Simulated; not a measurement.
Crystal: SrCo2P2.

```xyz
5
Lattice="-1.8970 1.8970 5.8050 1.8970 -1.8970 5.8050 1.8970 1.8970 -5.8050" Properties=species:S:1:pos:R:3 pbc="T T T"
Sr    0.0000    0.0000    0.0000
Co    1.8970    0.0000    2.9025
Co    0.0000    1.8970    2.9025
P     0.0000    0.0000    7.5175
P     0.0000    0.0000    4.0925
```

| Quantity | Value |
| --- | --- |
| Program | unnamed code |
| Task | relaxation of cell and atoms |
| Functional | PBEsol |
| Potentials or basis | built-in PAW |
| Cutoff | 420 eV (not typed: the program's choice for these potentials) |
| k mesh | 10 × 10 × 10 |
| Occupations | fermi-dirac, width 0.05 eV |
| Spin | collinear spin, ferromagnetic start |
| Starting moments | [0.0, 2.0, 2.0, 0.0, 0.0] μB |

At the start: volume 16.71 Å³/atom.

**Question.** How do energy, volume and symmetry change on relaxing?

**Answer.** It ends after 8 steps and the volume is 15.85 Å³/atom (-5.1 %); space group I4/mmm (No. 139, to 0.05 Å); moment 0.58 μB per cell.

The path:
```csv
step,energy change (eV),largest force (eV/Å),volume (Å³)
1,0.0000,0.8506,83.56
2,-0.0952,0.5612,79.74
3,-0.1206,0.0948,79.28
4,-0.1212,0.0007,79.30
5,-0.1212,0.0021,79.30
6,-0.1199,0.0025,79.30
7,-0.1200,0.0002,79.26
8,-0.1199,0.0002,79.26
```

Final structure:
```cif
data_structure
_symmetry_space_group_name_H-M 'P 1'
_symmetry_Int_Tables_number 1
_cell_length_a 6.3032
_cell_length_b 6.3032
_cell_length_c 6.3032
_cell_angle_alpha 145.677
_cell_angle_beta 145.677
_cell_angle_gamma 49.327
_cell_volume 79.26
loop_
_atom_site_label
_atom_site_type_symbol
_atom_site_fract_x
_atom_site_fract_y
_atom_site_fract_z
_atom_site_occupancy
Sr1 Sr 0.00000 0.00000 0.00000 1
Co1 Co 0.25000 0.75000 0.50000 1
Co2 Co 0.75000 0.25000 0.50000 1
P1 P 0.64948 0.64948 0.00000 1
P2 P 0.35052 0.35052 0.00000 1
```

Caveat: the plane-wave basis is chosen anew once the cell has moved, so the energies of steps on either side of that aren't comparable; the PAW data sets come from PBE, with cores solved anew for the run's functional, which leaves a small shift of forces and pressure.

Run time: the PBEsol cell relaxation behind this (5 atoms in its input) took 5.3 min of wall time on 2 threads of Arm Neoverse N1, with a peak memory of 0.7 GiB. Launch command: `dft run input.yaml --threads 2 --pin off --max-ram 5632MiB --backend cpu --events-out ev --progress --plain --runs-dir out`. The host was shared, and the program was a development build.
